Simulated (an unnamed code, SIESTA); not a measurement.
This is a calculation of Mg3Si for SIESTA 5.4.2. The cell comes from a database or a generator and needn't be the stable form of this composition.

File Mg3Si.fdf:

```
SystemName                      Mg3Si
SystemLabel                     Mg3Si
NumberOfSpecies                 2
NumberOfAtoms                   4
%block ChemicalSpeciesLabel
  1  14 Si
  2  12 Mg
%endblock ChemicalSpeciesLabel

LatticeConstant                 1.0 Ang
%block LatticeVectors
     3.1272510000     0.0000000000     0.0000000000
     0.0000000000     4.9351920000     0.0000000000
     0.0000000000     0.0000000000     5.1963370000
%endblock LatticeVectors
AtomicCoordinatesFormat         Fractional
%block AtomicCoordinatesAndAtomicSpecies
     0.5000000000     0.0000000000     0.1643670000  1  Si
     0.5000000000     0.5000000000     0.8413820000  2  Mg
     0.0000000000     0.5000000000     0.3264760000  2  Mg
     0.0000000000     0.0000000000     0.6677750000  2  Mg
%endblock AtomicCoordinatesAndAtomicSpecies

%block kgrid.MonkhorstPack
    9   0   0  0.0
    0   6   0  0.0
    0   0   5  0.0
%endblock kgrid.MonkhorstPack
XC.Functional                   GGA
XC.Authors                      PBEsol
PAO.BasisSize                   DZP
PAO.EnergyShift                 0.003 Ry
Mesh.Cutoff                     800 Ry
OccupationFunction              FD
ElectronicTemperature           0.05 eV
MaxSCFIterations                120
SCF.MustConverge                false
SCF.Mixer.Method                Pulay
SCF.Mixer.Weight                0.25
SCF.Mixer.History               8
SCF.DM.Tolerance                5.0e-05
SCF.H.Tolerance                 1.0e-03 eV
WriteForces                     true
Charge.Mulliken                 end
Charge.Hirshfeld                end
Charge.Voronoi                  end
SaveRho                         true
SaveElectrostaticPotential      true
%block PAO.Basis
  Mg 4
  n=2 0 2
    2.604 0.000
  n=3 0 2
    8.229 0.000
  n=2 1 2
    2.943 0.000
  n=3 1 1
    8.229
%endblock PAO.Basis
```

Potentials or basis: PseudoDojo 0.4 standard (PBEsol files), converted to PSML, two zetas on semicore shells, DZP (energy shift 0.003 Ry; two zetas on semicore shells).

The run is started by

```bash
$ siesta < Mg3Si.fdf > Mg3Si.out 2>&1
```

Set up the same calculation for the unnamed code. Potentials or basis there: all-electron LAPW, scalar-relativistic.

As run (cutoffs and basis follow the program's own potentials, and thresholds, step limits or extra output files can differ):

The input input.yaml:

```yaml
crystal:
  lattice:
    - [3.127251, 0.0, 0.0]
    - [0.0, 4.935192, 0.0]
    - [0.0, 0.0, 5.196337]
  atoms:
    - { symbol: Si, position: [0.5, 0.0, 0.164367] }
    - { symbol: Mg, position: [0.5, 0.5, 0.841382] }
    - { symbol: Mg, position: [0.0, 0.5, 0.326476] }
    - { symbol: Mg, position: [0.0, 0.0, 0.667775] }
kpoints:
  mp_grid: { grid: [9, 6, 5] }
scf:
  occupations: { method: fermi_dirac, width: 0.05 }
hamiltonian:
  xc: pbesol
  pseudopotentials: { kind: all_electron, lapw: { basis_error: 0.001 } }
output:
  forces: true
  stress: true
  eigenvalues: true
  populations: true
```

Potentials or basis: all-electron LAPW, scalar-relativistic.

Command:

```console
$ dft run input.yaml --threads 2 --pin off --max-ram 8192MiB --backend cpu --events-out ev --progress --plain --runs-dir out
```

Both were run:

|  | SIESTA | unnamed code |
| --- | --- | --- |
| Pressure | 0.6 GPa | -1.2 GPa |

Where the unnamed code's input types no cutoff or centring, it takes its own default and a Γ-centred mesh.

Pressure is positive in compression.

Wall time with 4 atoms in the input: PBEsol single point in the unnamed code, 12 s on 2 threads, on Arm Neoverse V2. Time covers all that its run computed. The hosts were shared with other jobs. The unnamed code was a development build.
